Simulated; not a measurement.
# TiAu: the effect of functional

Crystal: TiAu.

```xyz
2
Lattice="3.2322 0.0000 0.0000 0.0000 3.2322 0.0000 0.0000 0.0000 3.2322" Properties=species:S:1:pos:R:3 pbc="T T T"
Au    0.0000    0.0000    0.0000
Ti    1.6161    1.6161    1.6161
```

Measurements of this composition are mostly on another form, of space group No. 51.

The cell isn't the ideal one: volume scaled by 0.98.

Alike in all runs:

```yaml
Program: an electronic-structure code
Task: single point
Potentials_or_basis: all-electron LAPW, scalar-relativistic
Cutoff: 248 eV (chosen from the basis error)
Basis_error_allowed: 0.001 eV/atom
k_mesh: 8 × 8 × 8
Occupations: fermi-dirac, width 0.05 eV
Spin: no spin polarisation
```

```tsv
functional	pressure (GPa)
LDA	-6.5
PBEsol	?
r2SCAN	1.4
```

Q: What does the run with functional PBEsol give?

A: Pressure -2.1 GPa.

Cost: 3 timed runs behind this (inputs of 2 atoms) took 28 to 39 s of wall time each, on one thread of Intel Xeon at 2.5 GHz (Skylake/Cascade Lake). The hosts were shared with other jobs. The program was a development build.
